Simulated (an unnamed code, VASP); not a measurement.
## HF in VASP and in the unnamed code

Contents of INCAR:

```
PREC = Accurate ; ENCUT = 520
EDIFF = 1E-6 ; ISMEAR = 0
SIGMA = 0.02 ; LREAL = F
LASPH = T ; NELM = 100
ALGO = Fast ; ISIF = 2
LWAVE = F ; LCHARG = F
GGA = PE ; NBANDS = 16
```

KPOINTS

```
regular mesh
0
Gamma
  8 8 6
```

POSCAR

```
HF
1.0
    1.4953840695     -2.1276473351      0.0000000000
    1.7632231095      2.3278997351      0.0000000000
    0.0000000000      0.0000000000      4.8193808016
H F
2 2
Direct
    0.5714868525      0.4472796270      0.4508481676
    0.4285131475      0.5527203730      0.9508481676
    0.7220287273      0.2078101758      0.3871518324
    0.2779712727      0.7921898242      0.8871518324
```

Input for the unnamed code:

```yaml
crystal:
  lattice:
    - [1.4953840695, -2.1276473351, 0.0]
    - [1.7632231095, 2.3278997351, 0.0]
    - [0.0, 0.0, 4.8193808016]
  atoms:
    - { symbol: H, position: [0.5714868525, 0.447279627, 0.4508481676] }
    - { symbol: H, position: [0.4285131475, 0.552720373, 0.9508481676] }
    - { symbol: F, position: [0.7220287273, 0.2078101758, 0.3871518324] }
    - { symbol: F, position: [0.2779712727, 0.7921898242, 0.8871518324] }
basis:
  ecutwfc: 420
kpoints:
  mp_grid: { grid: [8, 8, 6] }
hamiltonian:
  xc: pbe
scf:
  occupations: { method: gaussian, width: 0.02 }
output:
  forces: true
  stress: true
  eigenvalues: true
```

Alike in both runs: task single point; functional PBE; k mesh 8 × 8 × 6; occupations gaussian, width 0.02 eV; no spin polarisation.

```csv
,VASP,unnamed code
version,VASP 6.6.1,unnamed code
potentials or method,"VASP PAW PBE potentials, release 64 (H, F)","scalar-relativistic, plane waves, PAW"
plane-wave cutoff (eV),520,420
valence electrons in the cell,16,16
```

|  | VASP | unnamed code | unnamed code less VASP |
| --- | --- | --- | --- |
| gap on the k mesh at the Fermi level (eV) | 6.52 | 6.56 | +0.040 |
| least direct gap on the mesh (eV) | 6.52 | 6.56 | +0.040 |
| pressure (GPa) | 2.0 | 1.9 | -0.13 |
| largest component of the traceless stress (GPa) | 4.29 | 4.65 | +0.362 |
| rms of the force components (eV/Å) | 0.153 | 0.246 | +0.0928 |

Atom by atom the forces differ by 0.144 eV/Å (rms over components).

A k mesh can miss the band edges.

Cost of the runs:

- unnamed code: 9.5 s of wall time on 1 thread (processor not recorded), started by `dft run input.yaml --threads 1 --pin off --max-ram 1331MiB --backend cpu --events-out ev --progress --plain --runs-dir out`.

Each time is that of a single run on a shared host, so it is rough. A time includes anything else that the run computed. The unnamed code was a development build.
